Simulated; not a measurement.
A plane-wave DFT run (scalar-relativistic PAW potentials unless the input names others): input and command.

```yaml
crystal:
  lattice:
    - [0.0, -6.4579906303, 0.0]
    - [-6.4579906303, 0.0, 0.0]
    - [0.0, 0.0, -7.866827823]
  atoms:
    - { symbol: Si, position: [0.508432621, 0.5001355548, 0.65951417] }
    - { symbol: Si, position: [0.508432621, -0.0001355548, 0.65951417] }
    - { symbol: Si, position: [-0.008432621, 0.5001355548, 0.65951417] }
    - { symbol: Si, position: [0.25, 0.25, 0.1689091233] }
    - { symbol: Si, position: [-0.008432621, -0.0001355548, 0.65951417] }
    - { symbol: Si, position: [0.25, 0.75, 0.1689205837] }
    - { symbol: Si, position: [0.75, 0.25, 0.1713936044] }
    - { symbol: Si, position: [0.75, 0.75, 0.165811711] }
    - { symbol: Si, position: [0.75, 0.75, 0.834188289] }
    - { symbol: Si, position: [0.75, 0.25, 0.8286063956] }
    - { symbol: Si, position: [0.25, 0.75, 0.8310794163] }
    - { symbol: Si, position: [0.508432621, 0.5001355548, 0.34048583] }
    - { symbol: Si, position: [0.25, 0.25, 0.8310908767] }
    - { symbol: Si, position: [0.508432621, -0.0001355548, 0.34048583] }
    - { symbol: Si, position: [-0.008432621, 0.5001355548, 0.34048583] }
    - { symbol: Si, position: [0.991567379, 0.9998644452, 0.34048583] }
    - { symbol: Cr, position: [0.75, 0.25, 0.5] }
    - { symbol: W, position: [0.25, 0.75, 0.5] }
    - { symbol: W, position: [0.5020404858, 0.5000656675, 0.0] }
    - { symbol: W, position: [0.25, 0.25, 0.5] }
    - { symbol: W, position: [0.5020404858, -6.56675e-05, 0.0] }
    - { symbol: W, position: [-0.0020404858, 0.5000656675, 0.0] }
    - { symbol: W, position: [-0.0020404858, 0.9999343325, 1.0] }
basis:
  xc_grid: 2
kpoints:
  mp_grid: { grid: [4, 4, 3], shift: [0.5, 0.5, 0.0] }
hamiltonian:
  xc: pbe
scf:
  occupations: { method: gaussian, width: 0.1 }
output:
  forces: true
  eigenvalues: true
accuracy: high
```

```bash
dft run input.yaml --threads 4 --pin off --max-ram 10240MiB --backend cpu --events-out ev --progress --plain --runs-dir out
```

Abridged log:
```
Pseudopotentials: kind: paw
Pseudopotential: Si, paw, valence charge 4, recommended cutoff 420 eV (normal)
Pseudopotential: Cr, paw, valence charge 14, recommended cutoff 420 eV (normal)
Pseudopotential: W, paw, valence charge 14, recommended cutoff 420 eV (normal)
Functional definition: PBE
Crystal: 23 atoms, lattice volume = 328.091 Å³
Basis set: ecut = 420 eV, 6383 PW (Γ), exchange–correlation on 100×100×128 points (8 copies of the dense FFT grid, shifted against one another)
Bands: 104, of which v1, the nominal top of the filled ones, is band 81 counted from 1 (80 counted from 0)
Symmetry: 8 space group operations
Space group: Pmmm (ITA 47), of the structure as read, at distance tolerance 6.9e-5 Å
k-points: 8 of 48
Initial density: superposition of atomic densities (neutral atoms: chi_scale 0, normalization atom), corrected by the library's trained network
Initial wavefunctions: pseudopotential atomic-orbital guess
Functional: x = pbe(κ = 0.804, μ = 0.21951497), c = pbe(β = 0.06672455)
SCF iter   1: F=—  HF=-75864.173456 eV  |F-HF|=—  |Δ(HF+E_count)|=         —  Δρ=5.99e-3  dr2=1.50e-1  ethr=1.77e-3  ⟨swp⟩=7.4  Hψ=3795  notcnv=0  defer=2
SCF iter   2: F=—  HF=-75864.154413 eV  |F-HF|=—  |Δ(HF+E_count)|=   1.90e-2  Δρ=2.62e-3  dr2=2.72e-2  ethr=9.23e-5  ⟨swp⟩=2.0  Hψ=1163  notcnv=0  defer=5
SCF iter   3: F=—  HF=-75864.150748 eV  |F-HF|=—  |Δ(HF+E_count)|=   3.67e-3  Δρ=7.79e-4  dr2=1.99e-3  ethr=1.68e-5  ⟨swp⟩=2.1  Hψ=1106  notcnv=0
automatic band count: iteration 3 solves 93 bands in place of 104: the levels show a gap, and the empty bands left out lie too high to hold charge; the band table lists the bands solved (type scf.n_extra_bands for more)
SCF iter   4: F=—  HF=-75864.150681 eV  |F-HF|=—  |Δ(HF+E_count)|=   6.66e-5  Δρ=1.54e-4  dr2=8.31e-5  ethr=1.23e-6  ⟨swp⟩=2.0  Hψ=1116  notcnv=0
SCF iter   5: F=—  HF=-75864.150739 eV  |F-HF|=—  |Δ(HF+E_count)|=   5.79e-5  Δρ=4.25e-5  dr2=1.06e-5  ethr=5.13e-8  ⟨swp⟩=2.0  Hψ=1128  notcnv=0
SCF iter   6: F=—  HF=-75864.150746 eV  |F-HF|=—  |Δ(HF+E_count)|=   6.80e-6  Δρ=1.39e-5  dr2=1.29e-6  ethr=6.55e-9  ⟨swp⟩=2.0  Hψ=1122  notcnv=0
SCF iter   7: F=—  HF=-75864.150747 eV  |F-HF|=—  |Δ(HF+E_count)|=   8.94e-7  Δρ=6.03e-6  dr2=1.64e-7  ethr=7.97e-10  ⟨swp⟩=2.0  Hψ=1134  notcnv=0
SCF iter   8: F=-75864.150747 eV  HF=-75864.150747 eV  |F-HF|=2.28e-9  |Δ(HF+E_count)|=   2.07e-8  Δρ=1.12e-6  dr2=5.32e-9  ethr=6.17e-11  ⟨swp⟩=11.9  Hψ=2963  notcnv=0
SCF 1 converged in 8 iterations: F = -75864.150747 eV  dr2 = 5.32e-9
SCF converged after 8 iterations
Free energy (F): -75864.150747 eV
Harris-Foulkes:  -75864.150747 eV  (|F-HF|=2.28e-9)
Internal energy: -75864.129130 eV  (E = F + TS)
E sigma→0 (E₀):  -75864.139938 eV
Entropy (-TS):   -0.021617 eV (-0.940 meV/atom)
Fermi energy:    14.609366 eV
--- Forces (eV/Å), atoms counted from 1 ---
  atom   1  Si    -0.00190613     0.00129446     0.00474724
  atom   2  Si     0.00190613     0.00129446     0.00474724
  atom   3  Si    -0.00190613    -0.00129446     0.00474724
  atom   4  Si     0.00000000     0.00000000     0.00276664
  atom   5  Si     0.00190613    -0.00129446     0.00474724
  atom   6  Si     0.00000000     0.00000000     0.00424668
  atom   7  Si     0.00000000     0.00000000    -0.00637384
  atom   8  Si     0.00000000     0.00000000     0.00753869
  atom   9  Si     0.00000000     0.00000000    -0.00753869
  atom  10  Si     0.00000000     0.00000000     0.00637384
  atom  11  Si     0.00000000     0.00000000    -0.00424668
  atom  12  Si    -0.00190613     0.00129446    -0.00474724
  atom  13  Si     0.00000000     0.00000000    -0.00276664
  atom  14  Si     0.00190613     0.00129446    -0.00474724
  atom  15  Si    -0.00190613    -0.00129446    -0.00474724
  atom  16  Si     0.00190613    -0.00129446    -0.00474724
  atom  17  Cr     0.00000000     0.00000000     0.00000000
  atom  18  W      0.00000000     0.00000000     0.00000000
  atom  19  W     -0.00368810     0.00168453     0.00000000
  atom  20  W      0.00000000     0.00000000     0.00000000
  atom  21  W      0.00368810     0.00168453     0.00000000
  atom  22  W     -0.00368810    -0.00168453     0.00000000
  atom  23  W      0.00368810    -0.00168453     0.00000000
```

Apart from outputs, empty bands and the relaxation, which only the reference makes, the input differs from a reference run on usual settings in accuracy: not typed → "high"; basis.ecutwfc: 420 → not typed. The reference, at the same geometry, ended its own course with largest force 0.008 eV/Å, no gap on the mesh. This run converged in 8 SCF iterations with an energy at zero smearing within 0.01 meV/atom of the reference's, largest force 0.008 eV/Å, no gap on the mesh.

The run took 13 s on 4 threads of Intel(R) Xeon(R) Processor @ 2.50GHz (Skylake/Cascade Lake), on a shared host, peak memory 1.2 GiB.